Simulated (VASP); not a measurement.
# SnS (Pnma) in VASP: single point with HSE06

Aim: the single point of SnS with HSE06.

Everything below comes from runs of VASP 6.6.1. Logs are shortened: lines on timing, memory, paths and dates and some standing lists are left out, and cuts for length are marked.

## (1) The cell of the first run

The structure is orthorhombic, space group Pnma (No. 62). The conventional cell has a = 11.200 Å, b = 3.987 Å, c = 4.334 Å, α = 90.00°, β = 90.00°, γ = 90.00°. Within 3.5 Å of Sn (site symmetry m) lie 6 S at 2.63 to 3.39 Å and 2 Sn at 3.49 Å. S (site symmetry m) has 6 Sn at 2.63 to 3.39 Å within 3.5 Å.

## (2) Single point, HSE06

POSCAR reads:

```
SnS
1.0
   11.2000000000      0.0000000000      0.0000000000
    0.0000000000      3.9870000000      0.0000000000
    0.0000000000      0.0000000000      4.3340000000
Sn S
4 4
Direct
    0.8806000000      0.7500000000      0.8802000000
    0.6194000000      0.2500000000      0.3802000000
    0.3806000000      0.7500000000      0.6198000000
    0.1194000000      0.2500000000      0.1198000000
    0.1492000000      0.7500000000      0.5207000000
    0.3508000000      0.2500000000      0.0207000000
    0.6492000000      0.7500000000      0.9793000000
    0.8508000000      0.2500000000      0.4793000000
```

INCAR.step1 reads:

```
PREC     = Accurate       # precision mode
ENCUT    = 400            # plane-wave cutoff, eV
EDIFF    = 1E-5           # SCF threshold, eV
ISMEAR   = 0              # smearing method
SIGMA    = 0.01           # smearing width, eV
LREAL    = F              # projectors in reciprocal space
LASPH    = T              # aspherical terms in the spheres
NELM     = 120            # most SCF steps
ALGO     = Normal         # electronic algorithm
ISIF     = 2              # what is computed and relaxed
LWAVE    = T              # write WAVECAR
LCHARG   = F              # write CHGCAR
NBANDS   = 50             # bands
GGA      = PE             # functional
GGA_COMPAT= F            
LUSENCCL = F
```

INCAR.step2 reads:

```
PREC     = Accurate       # precision mode
ENCUT    = 400            # plane-wave cutoff, eV
EDIFF    = 1E-6           # SCF threshold, eV
ISMEAR   = 0              # smearing method
SIGMA    = 0.01           # smearing width, eV
LREAL    = F              # projectors in reciprocal space
LASPH    = T              # aspherical terms in the spheres
NELM     = 120            # most SCF steps
ALGO     = Normal         # electronic algorithm
ISIF     = 2              # what is computed and relaxed
LWAVE    = F              # write WAVECAR
LCHARG   = F              # write CHGCAR
GGA      = PE             # functional
LHFCALC  = T              # exact exchange
HFSCREEN = 0.2079         # screening, 1/A
PRECFOCK = Normal       
NBANDS   = 50             # bands
ISTART   = 1            
GGA_COMPAT= F            
LUSENCCL = F
```

KPOINTS reads:

```
regular mesh
0
Gamma
  2 3 3
```

Potentials or basis: VASP PAW PBE potentials, release 64 (Sn_d, S).

Run with:

```console
> cat potpaw_PBE.64/Sn_d/POTCAR potpaw_PBE.64/S/POTCAR > POTCAR
> cp INCAR.step1 INCAR
> mpirun -np 1 vasp_std > vasp.out
> cp INCAR.step2 INCAR
> mpirun -np 1 vasp_std > vasp.out
```

OUTCAR:

```text
PREC = Accurate
   ENCUT = 400
   EDIFF = 1E-6
   ISMEAR = 0
   LREAL = F
   LASPH = T
   NELM = 120
   ISIF = 2
   GGA = PE
   LHFCALC = T
   HFSCREEN = 0.2079
   PRECFOCK = Normal
   ISTART = 1

 ion  position               nearest neighbor table
   1  0.881  0.750  0.880-   7 2.63   8 2.67   8 2.67   4 3.49   4 3.49
   2  0.619  0.250  0.380-   8 2.63   7 2.67   7 2.67   3 3.49   3 3.49
   3  0.381  0.750  0.620-   5 2.63   6 2.67   6 2.67   2 3.49   2 3.49
   4  0.119  0.250  0.120-   6 2.63   5 2.67   5 2.67   1 3.49   1 3.49
   5  0.149  0.750  0.521-   3 2.63   4 2.67   4 2.67
   6  0.351  0.250  0.021-   4 2.63   3 2.67   3 2.67
   7  0.649  0.750  0.979-   1 2.63   2 2.67   2 2.67
   8  0.851  0.250  0.479-   2 2.63   1 2.67   1 2.67

  LATTYP: Found a simple orthorhombic cell.
 ALAT       =     3.9870000000
 B/A-ratio  =     1.0870328568
 C/A-ratio  =     2.8091296714

  Lattice vectors:

 A1 = (   0.0000000000,   3.9870000000,   0.0000000000)
 A2 = (   0.0000000000,   0.0000000000,   4.3340000000)
 A3 = (  11.2000000000,   0.0000000000,   0.0000000000)

Analysis of symmetry for initial positions (statically):
=====================================================================
 Subroutine PRICEL returns:
 Original cell was already a primitive cell.

 Routine SETGRP: Setting up the symmetry group for a
 simple orthorhombic supercell.

 Subroutine GETGRP returns: Found  8 space group operations
 (whereof  2 operations were pure point group operations)
 out of a pool of  8 trial point group operations.

The static configuration has the point symmetry S_2 .
 The point group associated with its full space group is D_2h.

Analysis of symmetry for dynamics (positions and initial velocities):
=====================================================================
 Subroutine PRICEL returns:
 Original cell was already a primitive cell.

 Routine SETGRP: Setting up the symmetry group for a
 simple orthorhombic supercell.

 Subroutine GETGRP returns: Found  8 space group operations
 (whereof  2 operations were pure point group operations)
 out of a pool of  8 trial point group operations.

The dynamic configuration has the point symmetry S_2 .
 The point group associated with its full space group is D_2h.
[... 103 lines left out ...]
   TEBEG  =    0.0;   TEEND  =   0.0 temperature during run
   PSTRESS=    0.0 pullay stress
   NELECT =      80.0000    total number of electrons
   NUPDOWN=      -1.0000    fix difference up-down
   EMIN   =  10.00;   EMAX   =-10.00  energy-range for DOS
   EFERMI =   0.00;   METHOD = LEGACY
   ISMEAR =     0;   SIGMA  =   0.01  broadening in eV -4-tet -1-fermi 0-gaus
   EFERMI_NEDOS =   21; number of points for ismear=-14 and -15
   IALGO  =     38    algorithm
   IMIX   =      1    mixing-type and parameters
     AMIX     =   0.40;   BMIX     =  1.00
     AMIX_MAG =   1.60;   BMIX_MAG =  1.00
  volume/ion in A,a.u.               =      24.19       163.25
  Fermi-wavevector in a.u.,A,eV,Ry     =   1.219515  2.304549 20.234810  1.487217
  Thomas-Fermi vector in A             =   2.354764
   LORBIT       =      0    0 simple, 1 ext, 2 COOP (PROOUT), +10 PAW based schemes
   GGA     = PE    functional components
   LHFCALC =     T    Hartree Fock is set to
   PRECFOCK=normal    Normal, Fast or Accurate (Low or Medium for compatibility)
   ENCUT4O =  -1.0   cutoff for four orbital integrals eV
   NKREDX  =     1    reduce k-point grid by
   NKREDY  =     1    reduce k-point grid by
   NKREDZ  =     1    reduce k-point grid by
   AEXX    =    0.2500 exact exchange contribution
   HFSCREEN=    0.2079 screening length (either q_TF or 0.3 A-1)
   HFSCREENC=   0.2079 screening length for correlation (either q_TF or 0.3 A-1)
   ENCUTFOCK=  -1.0 apply spherical cutoff to Coloumb kernel
   IVDW    =     0    specifies the selected vdW correction
   LEPSILON=     F    determine dielectric tensor
   LRPA    =     F    only Hartree local field effects (RPA)
 non-spin polarized calculation
 Gauss-broadening in eV      SIGMA  =   0.01
  energy-cutoff  :      400.00
  volume of cell :      193.53
 maximum number of plane-waves:      3542
 NGX is ok and might be reduce to    80
  NGX = 56; NGY = 20; NGZ = 24

 number of electron      80.0000017 magnetization

 Free energy of the ion-electron system (eV)
  ---------------------------------------------------
  ext. energy  EPLUGINS =         0.00000000
  ---------------------------------------------------
  free energy    TOTEN  =       -42.36025739 eV

  energy without entropy =      -42.36025739  energy(sigma->0) =      -42.36025739

 E-fermi :   5.9904     XC(G=0):  -8.1820

 val. band max:        5.8804871055   @ k =   0.0000   0.0000   0.3333
 cond. band min:       7.1874840625   @ k =   0.0000   0.3333   0.0000
 fundamental gap:      1.3069969569
 Fermi energy:         5.9904184021

 k-point     1 :       0.0000    0.0000    0.0000
  band No.  band energies     occupation
      1     -17.5416      2.00000
      2     -17.5212      2.00000
      3     -17.5164      2.00000
      4     -17.5077      2.00000
      5     -17.5066      2.00000
      6     -17.5022      2.00000
[... 413 lines left out ...]
     49      11.3724      0.00000
     50      11.3724      0.00000

------------------------ aborting loop because EDIFF is reached ----------------------------------------

  FORCE on cell =-STRESS in cart. coord.  units (eV):
  Direction    XX          YY          ZZ          XY          YZ          ZX
  --------------------------------------------------------------------------------------
  -------------------------------------------------------------------------------------
  Total        0.7913973      1.0555261     -0.0866614      0.0000000      0.0000000      0.0000000
  in kB        6.5516695      8.7382891     -0.7174361      0.0000000      0.0000000      0.0000000
  external PRESSURE =       4.8575075 kB  Pullay stress =       0.0000000 kB

 VOLUME and BASIS-vectors are now :
 -----------------------------------------------------------------------------
  energy-cutoff  :      400.00
  volume of cell :      193.53
      direct lattice vectors                 reciprocal lattice vectors
    11.200000000  0.000000000  0.000000000     0.089285714  0.000000000  0.000000000
     0.000000000  3.987000000  0.000000000     0.000000000  0.250815149  0.000000000
     0.000000000  0.000000000  4.334000000     0.000000000  0.000000000  0.230733733

 POSITION                                       TOTAL-FORCE (eV/Angst)
 -----------------------------------------------------------------------------------
      9.86272      2.99025      3.81479        -0.098682      0.000000     -0.134696
      6.93728      0.99675      1.64779         0.098682     -0.000000     -0.134696
      4.26272      2.99025      2.68621        -0.098682      0.000000      0.134696
      1.33728      0.99675      0.51921         0.098682     -0.000000      0.134696
      1.67104      2.99025      2.25671        -0.000274     -0.000000     -0.131794
      3.92896      0.99675      0.08971         0.000274      0.000000     -0.131794
      7.27104      2.99025      4.24429        -0.000274      0.000000      0.131794
      9.52896      0.99675      2.07729         0.000274      0.000000      0.131794
 -----------------------------------------------------------------------------------
    total drift:                               -0.000001      0.000001     -0.000001

  FREE ENERGIE OF THE ION-ELECTRON SYSTEM (eV)
  ---------------------------------------------------
  free  energy   TOTEN  =       -42.3602573852 eV

  energy  without entropy=      -42.3602573852  energy(sigma->0) =      -42.36025739
```

OUTCAR.step1:

```text
PREC = Accurate
   ENCUT = 400
   EDIFF = 1E-5
   ISMEAR = 0
   LREAL = F
[... 654 lines left out ...]
      1.67104      2.99025      2.25671        -0.165430     -0.000000      0.013610
      3.92896      0.99675      0.08971         0.165430     -0.000000      0.013610
      7.27104      2.99025      4.24429        -0.165430      0.000000     -0.013610
      9.52896      0.99675      2.07729         0.165430     -0.000000     -0.013610
 -----------------------------------------------------------------------------------
    total drift:                                0.000000      0.000000      0.000000

  FREE ENERGIE OF THE ION-ELECTRON SYSTEM (eV)
  ---------------------------------------------------
  free  energy   TOTEN  =       -35.3786769033 eV

  energy  without entropy=      -35.3786769033  energy(sigma->0) =      -35.37867690
```

OSZICAR.step1:

```text
N       E                     dE             d eps       ncg     rms          rms(c)
DAV:   1     0.820649835466E+03    0.82065E+03   -0.32064E+04   864   0.185E+03
DAV:   2     0.106309973986E+03   -0.71434E+03   -0.68999E+03   808   0.537E+02
DAV:   3    -0.267417456654E+02   -0.13305E+03   -0.12647E+03   954   0.194E+02
DAV:   4    -0.363312885494E+02   -0.95895E+01   -0.93916E+01   960   0.531E+01
DAV:   5    -0.366970369721E+02   -0.36575E+00   -0.36452E+00  1008   0.105E+01    0.120E+01
DAV:   6    -0.353700143670E+02    0.13270E+01   -0.26513E+00  1110   0.796E+00    0.795E+00
DAV:   7    -0.353906388813E+02   -0.20625E-01   -0.10756E+00  1068   0.351E+00    0.284E+00
DAV:   8    -0.353786819972E+02    0.11957E-01   -0.12364E-01  1062   0.212E+00    0.503E-01
DAV:   9    -0.353783903603E+02    0.29164E-03   -0.16316E-02   988   0.774E-01    0.160E-01
DAV:  10    -0.353785848383E+02   -0.19448E-03   -0.14343E-03  1046   0.181E-01    0.998E-02
DAV:  11    -0.353786781651E+02   -0.93327E-04   -0.29742E-04  1066   0.918E-02    0.319E-02
DAV:  12    -0.353786769033E+02    0.12617E-05   -0.57979E-05   846   0.381E-02
   1 F= -.35378677E+02 E0= -.35378677E+02  d E =-.499600E-53
```

Wall time 20 min (1 × NVIDIA H100 80GB with 1 thread of AMD EPYC 7R13 (Zen 3), shared host); peak memory 1.3 GiB.

What came out:

```yaml
Free_energy: -42.3603 eV
Pressure: 0.5 GPa
Largest_force: 0.167 eV/Å
Band_gap_on_the_k_mesh: 1.31 eV (least direct gap 1.44 eV)
```

Forces in eV/Å, atoms in the order of the input:
```
Sn  -0.099  0.000 -0.135
Sn   0.099  0.000 -0.135
Sn  -0.099  0.000  0.135
Sn   0.099  0.000  0.135
S    0.000  0.000 -0.132
S    0.000  0.000 -0.132
S    0.000  0.000  0.132
S    0.000  0.000  0.132
```

Stress tensor (GPa, compression positive):
```
 0.66  0.00  0.00
 0.00  0.87  0.00
 0.00  0.00 -0.07
```

Caveat: the k points lie up to 0.53 Å⁻¹ apart; the PAW data sets were made with another functional, which shifts forces and pressure a little; spin-orbit coupling is left out, which moves the levels of the heavy elements. A k mesh can miss the band edges.
